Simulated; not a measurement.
A run of the program is set up as follows.

File input.yaml:

```yaml
crystal:
  lattice:
    - [2.684, 0.0, 0.0]
    - [0.0, 2.684, 0.0]
    - [0.0, 0.0, 5.128]
  atoms:
    - { symbol: Fe, position: [0.0, 0.0, 0.0], spin: 0.8 }
    - { symbol: Si, position: [0.5, 0.5, 0.73] }
    - { symbol: Si, position: [0.5, 0.5, 0.27] }
hamiltonian:
  xc: pbe
  pseudopotentials: { kind: paw }
magnetization:
  spin_polarized: true
  initial_magnetization: 0.8
  spin_locking: { lock_magnetization: hard }
kpoints:
  mp_grid: { grid: [8, 8, 5] }
scf:
  occupations: { method: fermi_dirac, width: 0.05 }
  lower_state_search: "off"
output:
  forces: true
  stress: true
  eigenvalues: true
```

Potentials or basis: built-in PAW.

Launch:

```console
$ dft run input.yaml --threads 2 --pin off --max-ram 5632MiB --backend cpu --events-out ev --progress --plain --runs-dir out
```

Q: Predict the largest force.

A: 0.337 eV/Å.

Q: Predict the pressure.

A: 6.2 GPa.

Forces on the atoms (eV/Å):
```
Fe   0.000  0.000  0.000
Si   0.000  0.000 -0.337
Si   0.000  0.000  0.337
```

Caveat: the total moment is fixed, so each spin has its own Fermi level; the thresholds are loose for stress.

Run time: the PBE single point behind this (3 atoms in its input) took 2.4 s (wall time) on 2 threads of Arm Neoverse V2, with a peak memory of 0.32 GiB. The host was shared with other jobs. The program was a development build.
